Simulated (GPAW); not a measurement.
# Te2Pd (Merenskyite) (P-3m1) in GPAW: single point with PBE

Aim: the single point of Te2Pd (Merenskyite) with PBE.

Program: GPAW 26.7.0. These are calculated values, not measurements. Logs are shortened: lines on timing, memory, paths and dates and some standing lists are left out, and cuts for length are marked. The log counts tension as positive stress, the text compression.

### 1 The crystal as given

It takes space group P-3m1 (No. 164, trigonal). The conventional cell has a = 4.037 Å, b = 4.037 Å, c = 5.126 Å, α = 90.00°, β = 90.00°, γ = 120.00°. Te (site symmetry 3m) has 3 Pd at 2.66 Å as nearest neighbours. Pd (site symmetry -3m) has 6 Te at 2.66 Å as nearest neighbours.

### 2 Single point, PBE

Input file run.py:

```python
from ase.io import read
from gpaw import PW
from gpaw.dft import DFT

atoms = read('Te2Pd.cif')

dft = DFT(atoms,
          mode=PW(600),
          xc='PBE',
          kpts={'size': (8, 8, 5), 'gamma': True},
          occupations={'name': 'fermi-dirac', 'width': 0.05},
          nbands=26,
          convergence={'density': 1e-05, 'energy': 1e-05},
          maxiter=150,
          txt='gpaw.txt')
print(f'Energy: {dft.calculate_energy():.6f} eV')
print('Forces (eV/A):')
print(dft.calculate_forces().round(4))
print('Stress (eV/A^3):', dft.calculate_stress().round(6))
dft.write_gpw_file('gs.gpw')
```

Input file Te2Pd.cif:

```cif
data_Te2Pd
_cell_length_a 4.03650000
_cell_length_b 4.03650000
_cell_length_c 5.12620000
_cell_angle_alpha 90.00000000
_cell_angle_beta 90.00000000
_cell_angle_gamma 120.00000000
_space_group_name_H-M_alt 'P1'
_space_group_name_Hall 'P 1'
_space_group_IT_number 1
loop_
_space_group_symop_operation_xyz
'x,y,z'
loop_
_atom_site_label
_atom_site_type_symbol
_atom_site_symmetry_multiplicity
_atom_site_Wyckoff_symbol
_atom_site_fract_x
_atom_site_fract_y
_atom_site_fract_z
_atom_site_occupancy
Te1 Te 1 a 0.6666666667 0.3333333333 0.7500000000 1
Te2 Te 1 a 0.3333333333 0.6666666667 0.2500000000 1
Pd1 Pd 1 a 0.0000000000 0.0000000000 0.0000000000 1
```

Potentials or basis: GPAW PAW data sets (gpaw-data 1.2.1), pw.

On the command line:

```
$ OMP_NUM_THREADS=1 python run.py
```

gpaw.txt:

```text
Diagonalizing LCAO Hamiltonian
Converting LCAO to pw mode

             Te

         Te

       Pd

Atoms  # Å, Bohr magnetons
|   | symbol |         x |        y |        z |    initial magnetic moments |
|---|--------|-----------|----------|----------|-----------------------------|
| 0 |     Te |  2.018250 | 1.165237 | 3.844650 | ( 0.0000,  0.0000,  0.0000) |
| 1 |     Te | -0.000000 | 2.330474 | 1.281550 | ( 0.0000,  0.0000,  0.0000) |
| 2 |     Pd |  0.000000 | 0.000000 | 0.000000 | ( 0.0000,  0.0000,  0.0000) |

Unit cell  # Å
| periodic |         x |        y |        z |  lengths |     angles |
|----------|-----------|----------|----------|----------|------------|
|      yes |  4.036500 | 0.000000 | 0.000000 | 4.036500 |  90.000000 |
|      yes | -2.018250 | 3.495712 | 0.000000 | 4.036500 |  90.000000 |
|      yes |  0.000000 | 0.000000 | 5.126200 | 5.126200 | 120.000000 |

Number of symmetries: 12
Symmetry operations  # r_c * U_cc + t_c -> r_c
|    | kind |            matrix            |
|----|------|------------------------------|
|  0 |  σ   |  1, 1, 0,  0,-1, 0,  0, 0, 1 |
|  1 |  S6  |  1, 1, 0, -1, 0, 0,  0, 0,-1 |
|  2 |  E   |  1, 0, 0,  0, 1, 0,  0, 0, 1 |
|  3 |  C2  |  1, 0, 0, -1,-1, 0,  0, 0,-1 |
|  4 |  C2  |  0, 1, 0,  1, 0, 0,  0, 0,-1 |
|  5 |  C3  |  0, 1, 0, -1,-1, 0,  0, 0, 1 |
|  6 |  S6  |  0,-1, 0,  1, 1, 0,  0, 0,-1 |
|  7 |  σ   |  0,-1, 0, -1, 0, 0,  0, 0, 1 |
|  8 |  σ   | -1, 0, 0,  1, 1, 0,  0, 0, 1 |
|  9 |  i   | -1, 0, 0,  0,-1, 0,  0, 0,-1 |
| 10 |  C3  | -1,-1, 0,  1, 0, 0,  0, 0, 1 |
| 11 |  C2  | -1,-1, 0,  0, 1, 0,  0, 0,-1 |

BZ-sampling:
  Number of BZ points: 320
  Number of IBZ points: 40

  Monkhorst-Pack size: [8, 8, 5]
  Monkhorst-Pack shift: [0.0625, 0.0625, 0.0]

K-points  # in reciprocal-cell coordinates
|     |                                coordinates |     weight |
|-----|--------------------------------------------|------------|
|   0 | (  0.00000000,   0.00000000,   0.00000000) | 0.00312500 |
|   1 | (  0.00000000,   0.00000000,   0.20000000) | 0.00625000 |
|   2 | (  0.00000000,   0.00000000,   0.40000000) | 0.00625000 |
|   3 | (  0.12500000,   0.00000000,  -0.40000000) | 0.01875000 |
|   4 | (  0.12500000,   0.00000000,  -0.20000000) | 0.01875000 |
|   5 | (  0.12500000,   0.00000000,   0.00000000) | 0.01875000 |
|   6 | (  0.12500000,   0.00000000,   0.20000000) | 0.01875000 |
|   7 | (  0.12500000,   0.00000000,   0.40000000) | 0.01875000 |
|   8 | (  0.25000000,  -0.12500000,   0.00000000) | 0.01875000 |
|   9 | (  0.25000000,  -0.12500000,   0.20000000) | 0.03750000 |
| ... |                                            |            |
|  39 | (  0.50000000,   0.50000000,   0.40000000) | 0.01875000 |

Plane wave coefficients: 2434
Cutoff: 600.0 eV

Spin-components: 1 (collinear spins)
Bands:           26
Projectors:      16
Spin-degeneracy: 2
Datatype:        complex128

Density:
  Valence electrons: 28.0
  Components: 1
  Grid points: [24 24 30]
  Charge: 0.0  # |e|

Potential:
  Grid points: [24 24 30]

species:
  Te:
    name:    Tellurium
    Z:       52.0
    valence: 6
    core:    46
    charge:  0.0  # [|e|]
    compensation charges:
      type: gauss
      rc: 0.36  # [Å]
      lmax: 2
    cutoffs:
      filter: 2.09  # [Å]
      core: 3.17  # [Å]
    projectors
    | kind |    occ | energy [eV] | rcut [Å] |
    |------|--------|-------------|----------|
    |   5s |  2.000 |     -15.089 |    1.180 |
    |   5p |  4.000 |      -5.955 |    1.196 |
    |    s |        |      12.123 |    1.180 |
    |    p |        |      21.256 |    1.196 |
    |    d |        |       0.000 |    1.238 |

    Using partial waves for Te as LCAO basis

  Pd:
    name:    Palladium
    Z:       46.0
    valence: 16
    core:    30
    charge:  0.0  # [|e|]
    compensation charges:
      type: gauss
      rc: 0.38  # [Å]
      lmax: 2
    cutoffs:
      filter: 2.38  # [Å]
      core: 2.28  # [Å]
    projectors
    | kind |    occ | energy [eV] | rcut [Å] |
    |------|--------|-------------|----------|
    |   5s |  0.000 |      -3.315 |    1.228 |
    |   4p |  6.000 |     -51.209 |    1.360 |
    |   5p |  0.000 |      -0.314 |    1.360 |
    |   4d | 10.000 |      -4.047 |    1.228 |
    |    s |        |      23.896 |    1.228 |
    |    d |        |      23.165 |    1.228 |

    Using partial waves for Pd as LCAO basis

Reference energy: -506808.857586  # eV

eigensolver:
  PPCG
  Converge bands: occupied
  niter=2

density mixing:
  MSR1-Mixer
  Pratt-step length: 0.05
  Maximum mixing coefficient: 0.75
  Old densities: 10
  SVD Regularization: 0.005
  Good broyden scale: 1.0
  Trust region scale: 1.0
  Backstep threshold: 4.0
  History deletion threshold: 6.0
  Fourier metric: weight=20.0, sigma=0.015

occupation numbers:
  Fermi-Dirac:
    width: 0.0500  # eV

poisson solver:
  ecut: 4800.0  # eV

xc functional:
[... 9 lines left out ...]
|iter     | |      energy | eigst |  dens |
|---------|-|-------------|-------|-------|
|iter:   1| |  -14.326474 | +0.42 |       |
|iter:   2| |  -12.627948 | -1.39 | -0.86 |
|iter:   3| |  -11.258998 | -1.02 | -1.01 |
|iter:   4| |  -11.216377 | -2.52 | -1.46 |
|iter:   5| |  -11.186027 | -2.75 | -1.64 |
|iter:   6| |  -11.184471 | -4.12 | -2.26 |
|iter:   7| |  -11.184394 | -4.96 | -2.81 |
|iter:   8| |  -11.184397c| -5.91 | -3.46 |
|iter:   9| |  -11.184397c| -7.00 | -4.06 |
|iter:  10| |  -11.184398c| -7.96c| -4.61 |
|iter:  11| |  -11.184398c| -8.19c| -5.32c|
SCF steps: 11
Energy contributions relative to reference atoms: (reference = -506808.857586)

Energy contributions:
  Kinetic:          15.605687
  Coulomb:         -18.457022
  Zero:              0.085013
  External:          0.000000
  Xc:               -8.410568
  Entropy:          -0.015017
  Spinorbit:         0.000000
  ----------------------------
  Free energy:     -11.191906
  Extrapolated:    -11.184398

Forces  # eV/Ang
|        x |        y |        z |
|----------|----------|----------|
| -0.00000 |  0.00000 | -0.90517 |  # Te   0
|  0.00000 | -0.00000 |  0.90517 |  # Te   1
|  0.00000 |  0.00000 |  0.00000 |  # Pd   2

Stress tensor  # eV/Ang^3
|         x |         y |         z |
|-----------|-----------|-----------|
| -0.041900 |  0.000000 |  0.000000 |
|  0.000000 | -0.041900 | -0.000000 |
|  0.000000 | -0.000000 | -0.033556 |

Writing to gs.gpw (mode='')

  __  _  _
 | _ |_)|_||  |
 |__||  | ||/\| - 26.7.0

Input parameters:
  mode=PW(ecut=600.0),
  convergence={'density': 1e-05, 'energy': 1e-05},
  kpts=MonkhorstPack(size=(8, 8, 5), gamma=True),
  maxiter=150,
  nbands=26,
  occupations=Occupations(name='fermi-dirac', width=0.05),
  xc=XC(name='PBE')
# Writing to gs.gpw (mode='')
```

Run time: 52 s. Hardware: 1 thread of Arm Neoverse V1, shared host; peak memory 0.21 GiB.

What came out:

```
Free energy            : -11.1919 eV
Pressure               : 6.3 GPa
Largest force          : 0.905 eV/Å
Band gap on the k mesh : none (metal or under the smearing width)
```

Forces in eV/Å, atoms in the order of the input:
```
Te   0.000  0.000 -0.905
Te   0.000  0.000  0.905
Pd   0.000  0.000  0.000
```

Stress tensor (GPa, compression positive):
```
6.71 0.00 0.00
0.00 6.71 0.00
0.00 0.00 5.38
```

Caveat: the cell's inner coordinates are idealised or old, which leaves forces on the atoms.
